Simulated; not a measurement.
## What a change of settings does to a run on TiZn₃

The cell is COD entry 1527931, as deposited and not checked against the literature; nothing was relaxed.

First run: DFT, PBE, all-electron LAPW, scalar-relativistic.

Command: `dft run input.yaml --threads 1 --pin off --max-ram 4096MiB --backend cpu --events-out ev --progress --plain --runs-dir out` The run took 34 s on 1 thread of Intel(R) Xeon(R) Platinum 8488C (Sapphire Rapids), on a shared host, peak memory 0.46 GiB.

```yaml
crystal:
  lattice:
    - [3.9322, 0.0, 0.0]
    - [0.0, 3.9322, 0.0]
    - [0.0, 0.0, 3.9322]
  atoms:
    - { symbol: Ti, position: [0.0, 0.0, 0.0] }
    - { symbol: Zn, position: [0.0, 0.5, 0.5] }
    - { symbol: Zn, position: [0.5, 0.0, 0.5] }
    - { symbol: Zn, position: [0.5, 0.5, 0.0] }
kpoints:
  mp_grid: { grid: [9, 9, 9] }
  band_path:
    path:
      - [0.0, 0.0, 0.0]
      - [0.0, 0.5, 0.0]
      - [0.5, 0.5, 0.0]
      - [0.0, 0.0, 0.0]
      - [0.5, 0.5, 0.5]
      - [0.0, 0.5, 0.0]
      - [0.5, 0.5, 0.5]
      - [0.5, 0.5, 0.0]
    npoints: 14
scf:
  occupations: { method: fermi_dirac, width: 0.05 }
hamiltonian:
  xc: pbe
  pseudopotentials: { kind: all_electron, lapw: { basis_error: 0.001 } }
output:
  forces: true
  stress: true
  eigenvalues: true
  populations: true
  dos: { projected: true, de: 0.2, e_range: [-14, 8] }
```

Result: converged; pressure -0.78 GPa; no gap on the k mesh; 10 SCF iterations.

A second input differs as follows:

```diff
@@ -23,5 +23,6 @@
     npoints: 14
 scf:
-  occupations: { method: fermi_dirac, width: 0.05 }
+  occupations: { method: gaussian, width: 2.0 }
+  max_iter: 100
 hamiltonian:
   xc: pbe
@@ -32,4 +33,3 @@
   eigenvalues: true
   populations: true
-  dos: { projected: true, de: 0.2, e_range: [-14, 8] }
```

What is wrong with it, and what does the program do?

The fault is a smearing of electronvolts. The run converged; energy at zero smearing -44.8 meV/atom from the first run; pressure 4.51 GPa; no gap on the k mesh; 11 SCF iterations. Such numbers aren't properties of the crystal. The log ends:
```
  site symbol       q [e]
     0     Ti     22.4480
     1     Zn     29.2906
     2     Zn     29.2906
     3     Zn     29.2906
  spilling = 0.015001 (of n_electrons = 112.000000)
```
